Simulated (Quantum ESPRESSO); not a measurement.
Runs of Quantum ESPRESSO 7.5 on CSO. Symmetry: Cm, No. 8, monoclinic system. The conventional cell has a = 5.201 Å, b = 7.256 Å, c = 4.245 Å, α = 90.00°, β = 102.67°, γ = 90.00°. Around S (site symmetry m) lie 1 C at 1.56 Å. O (site symmetry m) has 1 C at 1.18 Å as nearest neighbours. C (site symmetry m) has 1 O at 1.18 Å as nearest neighbours. The cell comes from a database or a generator and needn't be the stable form of this composition.

```csv
task,level,potentials or basis,form of the LDA correlation,gap on the mesh (eV),pressure (GPa),V0 of scaled cells (Å³/atom),B0 (GPa),largest force (eV/Å)
band structure,LDA,GBRV 1.5 LDA,PZ81,4.79,-2.1,-,-,1.15
single point,PBEsol,GBRV 1.5 PBEsol,-,4.91,-0.5,-,-,0.67
equation of state,LDA,GBRV 1.5 LDA,PZ81,-,-,(a),(b),-
equation of state,PBEsol,GBRV 1.5 PBEsol,-,-,-,25.87,64,-
band structure,PBEsol,GBRV 1.5 PBEsol,-,4.91,-0.5,-,-,0.67
```

Alike in all rows: no spin polarisation; cell as given; k mesh 7 × 7 × 7; cutoff (eV) 612; smearing fermi-dirac 0.05 eV.

**Question.** Fill in the values left out.

**Answer.** (a) 25.22; (b) 67.

Caveats: the cell was scaled at fixed shape and fractional positions, which overstates the stiffness of a crystal with free parameters, most of all of layers and chains (some runs); forces of over 1 eV/Å show positions far from the minimum, so gaps and moduli don't describe the material at rest (some runs); an odd mesh through Γ misses points on the zone boundary, where band edges often lie (some runs).

Wall times with 3 atoms in the input: PBEsol single point, 31 s; PBEsol band structure, 38 s; LDA band structure, 41 s; PBEsol equation of state, 2.7 min; LDA equation of state, 3.5 min. They ran on 2 MPI ranks of Arm Neoverse V2 or Intel Xeon 6975P-C (Granite Rapids). Launch command of the longest: `OMP_NUM_THREADS=1 mpirun -n 2 pw.x -nk 2 -in pw.in > pw.out`. Each time covers all that its run computed. The hosts were shared with other jobs, which can slow a run.
